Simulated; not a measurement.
## LiO under changes of volume

One of the cells (8.175 Å³/atom); the others are scaled copies at fixed shape and fractional positions:

```
CELL_PARAMETERS angstrom
2.53812 0.00000 0.00000
0.00000 2.53812 0.00000
0.00000 0.00000 2.53812
ATOMIC_POSITIONS crystal
O 0.00000 0.00000 0.00000
Li 0.50000 0.50000 0.50000
```

The cell comes from a database or a generator and needn't be the stable form of this composition.

- Program: an electronic-structure code
- Functional: HSE06
- Potentials or basis: built-in PAW
- Cutoff: 420 eV (not typed: the program's choice for these potentials)
- k mesh: 6 × 6 × 6
- Occupations: fermi-dirac, width 0.05 eV
- Spin: no spin polarisation

```tsv
volume (Å³/atom)	energy over the lowest point (meV/atom)	pressure (GPa)
7.685	0.00	-4.5
7.848	5.42	-6.2
8.012	12.57	-7.7
8.175	21.20	-9.0
8.339	30.93	-10.2
8.502	?	?
8.666	53.98	-12.2
```

What does the run at 8.502 Å³/atom give?

Energy over the lowest point 41.95 meV/atom; pressure -11.2 GPa.

Worked out: A Birch-Murnaghan fit of order 3 (a polynomial in V^(-2/3)) to the other rows has no minimum within the range. It gives 41.94 meV/atom at 8.502 Å³/atom, against the run's 41.95, and -dE/dV = -11.3 GPa, against -11.2.

Energies are extrapolated to zero smearing.

Caveats: all runs use coarse meshes; an odd number of electrons without spin polarisation forces a metal; a magnetic or distorted state may lie lower; the PAW data sets come from PBE, with cores solved anew for the run's functional, which leaves a small shift of forces and pressure; the thresholds are loose for stress.

Cost: 7 timed runs behind this (HSE06 single point; inputs of 2 atoms) needed 4.4 to 12 s of wall time each (median 5.9 s), on one NVIDIA H100 GPU, with 2 threads of AMD EPYC 7R13 (Zen 3). The hosts were shared, and the program was a development build.
